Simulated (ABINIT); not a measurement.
NbAs2:

```
CELL_PARAMETERS angstrom
4.68400 -1.69800 0.00000
4.68400 1.69800 0.00000
-3.83093 0.00000 6.79326
ATOMIC_POSITIONS crystal
Nb 0.84260 0.84260 0.80350
Nb 0.15740 0.15740 0.19650
As 0.14000 0.14000 0.52800
As 0.86000 0.86000 0.47200
As 0.59410 0.59410 0.89160
As 0.40590 0.40590 0.10840
```

```yaml
Program: ABINIT 10.8.3 (patched build)
Task: relaxation of cell and atoms
Functional: PBEsol
Potentials_or_basis: JTH PAW PBE v2.0
Cutoff: 435 eV
k_mesh: 5 × 5 × 2
Occupations: fermi-dirac, width 0.05 eV
Spin: no spin polarisation
```

At the start: pressure -2.3 GPa; volume 18.01 Å³/atom.

Q: How do energy, volume and symmetry change on relaxing?

A: Over 10 steps the energy falls by 2.9 meV/atom and the volume is 17.71 Å³/atom (-1.6 %); space group C2/m (No. 12, to 0.05 Å).

Step by step:
```tsv
step	energy change (eV)	largest force (eV/Å)	pressure (GPa)	volume (Å³)
1	0.0000	0.2508	-2.30	108.06
2	-0.0118	0.0991	-1.20	107.30
3	-0.0157	0.1163	-0.06	106.40
4	-0.0166	0.0490	0.16	106.22
5	-0.0168	0.0210	0.02	106.32
6	-0.0170	0.0092	-0.01	106.32
7	-0.0171	0.0209	-0.02	106.30
8	-0.0173	0.0153	-0.02	106.30
9	-0.0173	0.0123	0.02	106.25
10	-0.0173	0.0037	0.01	106.28
```

Final structure:
```
Nb As
1.0
     4.66932   -1.68109   -0.00168
     4.66932    1.68109   -0.00168
    -3.82136    0.00000    6.77115
Nb As
2 4
Direct
  0.84282 0.84282 0.80427
  0.15718 0.15718 0.19573
  0.14129 0.14129 0.52775
  0.85871 0.85871 0.47225
  0.59428 0.59428 0.89109
  0.40572 0.40572 0.10891
```

Caveat: the k mesh is coarse (spacing up to 0.46 Å⁻¹), so the values aren't converged; the PAW data sets were made with another functional, which shifts forces and pressure a little.

Time and hardware: the PBEsol cell relaxation behind this (6 atoms in its input) took 7.1 min of wall time on 4 MPI ranks of Arm Neoverse V2. Launch command: `mpirun --bind-to none -np 4 abinit run.abi > log 2>&1`. The host was shared with other jobs.
